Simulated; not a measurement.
# GaCo: one input, then a changed one

The cell is COD entry 1525477, as deposited and not checked against the literature; nothing was relaxed. The listed cell was then made from it by scaling, straining or moving an atom.

First run: DFT, PBE, all-electron PAW with datasets made for the crystal, scalar-relativistic.

Command: `dft run input.yaml --threads 1 --pin off --max-ram 3072MiB --backend cpu --events-out ev --progress --plain --runs-dir out` The run took 16 s on 1 thread of Intel(R) Xeon(R) Platinum 8559C (Emerald Rapids) (shared host), peak memory 0.76 GiB.

```yaml
crystal:
  lattice:
    - [2.9396457283, 0.0, 0.0]
    - [0.0, 2.9396457283, 0.0]
    - [0.0, 0.0, 2.9396457283]
  atoms:
    - { symbol: Ga, position: [0.5, 0.5, 0.5] }
    - { symbol: Co, position: [0.0, 0.0, 0.0], spin: 2.0 }
magnetization:
  spin_polarized: true
kpoints:
  mp_grid: { grid: [11, 11, 11] }
scf:
  occupations: { method: fermi_dirac, width: 0.03 }
hamiltonian:
  xc: pbe
  pseudopotentials: { kind: all_electron, datasets: crystal }
output:
  forces: true
  stress: true
  eigenvalues: true
  efg: { contact_densities: true }
```

Result: converged; pressure -8.74 GPa; moment 0.28 μB; 10 SCF iterations.

The input is then changed:

```diff
@@ -10,5 +10,5 @@
   spin_polarized: true
 kpoints:
-  mp_grid: { grid: [11, 11, 11] }
+  mp_grid: { grid: [16, 16, 16] }
 scf:
   occupations: { method: fermi_dirac, width: 0.03 }
@@ -16,4 +16,5 @@
   xc: pbe
   pseudopotentials: { kind: all_electron, datasets: crystal }
+  hubbard: { sites: [{ species: Co, l: d, u_eff: 2.0 }], double_counting: amf }
 output:
   forces: true
@@ -21,3 +22,4 @@
   eigenvalues: true
   efg: { contact_densities: true }
+accuracy: low
```

Task: Predict the outcome of the changed run.

Result: It was refused before any iteration. The program says:
```
Error: hamiltonian.pseudopotentials.datasets: crystal, beside a feature not held to (accuracy, as the run sets its own cutoffs) — the datasets of this kind: all_electron run are made for its crystal, and no such run has been held to what stands beside, or a reason given rules it out; change each as told or leave it out, or set another kind (and leave the keys of all_electron out)
```
